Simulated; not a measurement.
**A run on SiO2 that went wrong**

Someone meant to compute SiO2 with PBE, plane waves and PAW and wrote this input.

```yaml
crystal:
  lattice:
    - [3.9755720963, 2.29529762, 2.6165425814]
    - [-3.9755720963, 2.29529762, 2.6165425814]
    - [0.0, -4.59059524, 2.6165425814]
  atoms:
    - { symbol: Si, position: [0.71567092, 0.28432908, 0.5] }
    - { symbol: Si, position: [0.5, 0.71567092, 0.28432908] }
    - { symbol: Si, position: [0.28432908, 0.5, 0.71567092] }
    - { symbol: O, position: [0.30948823, 0.69051177, 0.5] }
    - { symbol: O, position: [0.5, 0.30948823, 0.69051177] }
    - { symbol: O, position: [0.69051177, 0.5, 0.30948823] }
    - { symbol: O, position: [0.0, 0.333518335, 0.666481665] }
    - { symbol: O, position: [0.666481665, 0.0, 0.333518335] }
    - { symbol: O, position: [0.333518335, 0.666481665, 0.0] }
basis:
  ecutwfc: 420
kpoints:
  mp_grid: { grid: [6, 6, 6] }
hamiltonian:
  xc: pbe
scf:
  occupations: { method: gaussian, width: 0.02 }
  max_iter: 2
  convergence: { accept_max_iter: true }
  initial_density: { chi_scale: 0, normalization: atom }
output:
  forces: true
  stress: true
  eigenvalues: true
```

Command:

```bash
dft run input.yaml --threads 2 --pin off --max-ram 5120MiB --backend cpu --events-out ev --progress --plain --runs-dir out
```

From the log (HF is the Harris–Foulkes energy, dr2 the density residual in eV):

```text
Warning: output.stress: scf.convergence.accept_max_iter lets an SCF close with its threshold on dr2 unmet. What such a close leaves in the stress no threshold then bounds, and a free energy that looks settled does not show it. To mend it, remove scf.convergence.accept_max_iter
Pseudopotential: Si, paw, valence charge 4, recommended cutoff 420 eV (normal)
Pseudopotential: O, paw, valence charge 6, recommended cutoff 420 eV (normal)
Crystal: 9 atoms, lattice volume = 143.258 Å³
Basis set: ecut = 420 eV, 2799 PW (Γ), exchange–correlation on 72×72×72 points (8 copies of the dense FFT grid, shifted against one another)
Bands: 33, of which v1, the nominal top of the filled ones, is band 24 counted from 1 (23 counted from 0)
Symmetry: 6 space group operations
Space group: R32 (ITA 155), of the structure as read, at distance tolerance 5.2e-5 Å
k-points: 32 of 216 (time reversal used)
Initial density: superposition of atomic densities
SCF iter   1: HF=-5331.558767 eV  Δρ=1.53e-1  dr2=3.05e1
SCF iter   2: F=-5321.883199 eV  HF=-5322.205634 eV  Δρ=4.95e-2  dr2=1.35e0
stopped at the declared iteration budget: scf.max_iter = 2 spent with dr2 = 1.3e0 eV against the standard gate 1.0e-7 eV (scf.convergence.accept_max_iter; the run is reported unconverged — every observable carries the unconverged density's error)
SCF 1 stopped at its iteration budget after 2 iterations (unconverged): F = -5321.883199 eV  dr2 = 1.35e0
SCF stopped at the declared iteration budget after 2 iterations (unconverged)
Free energy (F): -5321.883199 eV
E sigma→0 (E₀):  -5321.883199 eV
Fermi energy:    2.848435 eV
--- Forces (eV/Å), atoms counted from 1 ---
  atom   1  Si    -0.09517204     0.00000000     0.00000000
  atom   2  Si     0.04758602    -0.08242141     0.00000000
  atom   3  Si     0.04758602     0.08242141     0.00000000
  atom   4  O     -0.27632766     0.00000000     0.00000000
  atom   5  O      0.13816383    -0.23930678     0.00000000
  atom   6  O      0.13816383     0.23930678     0.00000000
  atom   7  O      0.10947788    -0.18962125     0.00000000
  atom   8  O      0.10947788     0.18962125     0.00000000
  atom   9  O     -0.21895576     0.00000000     0.00000000
--- Stress (GPa, compression-positive) ---
        3.317939      -0.000000      -0.000000
       -0.000000       3.317939       0.000000
       -0.000000       0.000000       3.242103
  P = ⅓ Tr σ = 3.2927 GPa (32.927 kbar)
```

Task: Which fault does the input hold?
A. A Hubbard U on a species that isn't in the cell
B. A Hubbard U on a shell that the atom lacks
C. One k-point for a metal
D. An unconverged density accepted at the iteration limit
E. Starting moments without spin polarisation

Result: D. The numbers come from a density that isn't self-consistent. The cure is a higher limit and no acceptance.

Fix (which also takes the starting density of the reference run):

```diff
 scf:
-  max_iter: 2
-  convergence: { accept_max_iter: true }
-  initial_density: { chi_scale: 0, normalization: atom }
```

Result of the mended run: a gap on the mesh of 5.72 eV, a pressure of 4.06 GPa.

The mended run took 4.5 s on 2 threads of Intel(R) Xeon(R) 6975P-C (Granite Rapids), with other jobs on the host, peak memory 0.46 GiB.

This form isn't the usual stable structure of the compound.